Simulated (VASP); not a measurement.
VASP 6.6.1 run: Na₂PdC₂

INCAR

```
ISMEAR = -1
LWAVE = .FALSE.
LASPH = .TRUE.
IBRION = -1
LREAL = .FALSE.
EDIFF = 1E-7
NSW = 0
PREC = High
ISIF = 2
ENCUT = 520
GGA = PE
NBANDS = 24
ISPIN = 2
SIGMA = 0.02
MAGMOM = -0.5 0.5 0.5 0.5 -0.5
NELM = 76
LCHARG = .FALSE.
```

KPOINTS

```
KPOINTS created by Atomic Simulation Environment
0
Gamma
6 6 6
0 0 0
```

POSCAR

```
Na Pd C
 1.0000000000000000
     4.5259146430011672    0.0000000000000000    0.0000000000000000
    -2.2629573215005836    3.9195570561989892    0.0000000000000000
     0.0000000000000000    0.0000000000000000    5.2442210497000001
 Na  Pd  C
   2   1   2
Cartesian
 -0.0000000000000003  2.6130380374659934  3.7778733769459256
  2.2629573215005836  1.3065190187329965  1.4663476727540745
 -0.0000000000000000  0.0000000000000000 -0.0000000000000000
  0.0000000000000000 -0.0000000000000000  3.2519103680118584
 -0.0000000000000000 -0.0000000000000000  1.9923106816881417
```

The recommended PBE PAW datasets give the neutral cell 32 valence electrons.

Command

```
mpirun -np 1 vasp_std
```

Question: How does this run end, and what does it give?

Answer: It converged. Results: pressure 0.6 GPa; largest force 0.66 eV/Å; magnetic moment of the cell 0.00 μB.

OSZICAR

```
N       E                     dE             d eps       ncg     rms          rms(c)
DAV:   1     0.274942361307E+03    0.27494E+03   -0.15148E+04  3272   0.136E+03
DAV:   2    -0.679299992073E+01   -0.28174E+03   -0.26195E+03  3488   0.384E+02
DAV:   3    -0.289856417089E+02   -0.22193E+02   -0.21663E+02  4232   0.109E+02
DAV:   4    -0.296768257386E+02   -0.69118E+00   -0.69027E+00  3672   0.205E+01
DAV:   5    -0.296967431879E+02   -0.19917E-01   -0.19915E-01  4280   0.317E+00    0.140E+01
DAV:   6    -0.265153667365E+02    0.31814E+01   -0.64067E+00  3736   0.205E+01    0.567E+00
DAV:   7    -0.262246574594E+02    0.29071E+00   -0.24270E+00  3704   0.123E+01    0.378E+00
DAV:   8    -0.261773176266E+02    0.47340E-01   -0.14053E-01  3968   0.344E+00    0.168E+00
DAV:   9    -0.261708026507E+02    0.65150E-02   -0.43674E-02  3560   0.171E+00    0.328E-01
DAV:  10    -0.261729648211E+02   -0.21622E-02   -0.33884E-03  3472   0.693E-01    0.191E-01
DAV:  11    -0.261738013339E+02   -0.83651E-03   -0.80175E-04  3624   0.222E-01    0.990E-02
DAV:  12    -0.261740520353E+02   -0.25070E-03   -0.24059E-04  3496   0.113E-01    0.252E-02
DAV:  13    -0.261740752897E+02   -0.23254E-04   -0.30237E-05  3912   0.653E-02    0.128E-02
DAV:  14    -0.261740884090E+02   -0.13119E-04   -0.14393E-05  3440   0.284E-02    0.494E-03
DAV:  15    -0.261740901468E+02   -0.17378E-05   -0.20254E-06  3768   0.971E-03    0.209E-03
DAV:  16    -0.261740903142E+02   -0.16744E-06   -0.31445E-07  3096   0.453E-03    0.921E-04
DAV:  17    -0.261740903365E+02   -0.22354E-07   -0.96181E-08  2904   0.245E-03
   1 F= -.26174090E+02 E0= -.26174090E+02  d E =-.401766E-10  mag=     0.0000
```

On sound settings PBE gives a gap of 0.84 eV on its mesh and a pressure of 0.6 GPa for the intended cell.

The VASP run behind this (5 atoms in its input) took 2.2 min (wall time) on one MPI rank of Intel Xeon Platinum 8488C. The host was shared, so the time is rough.
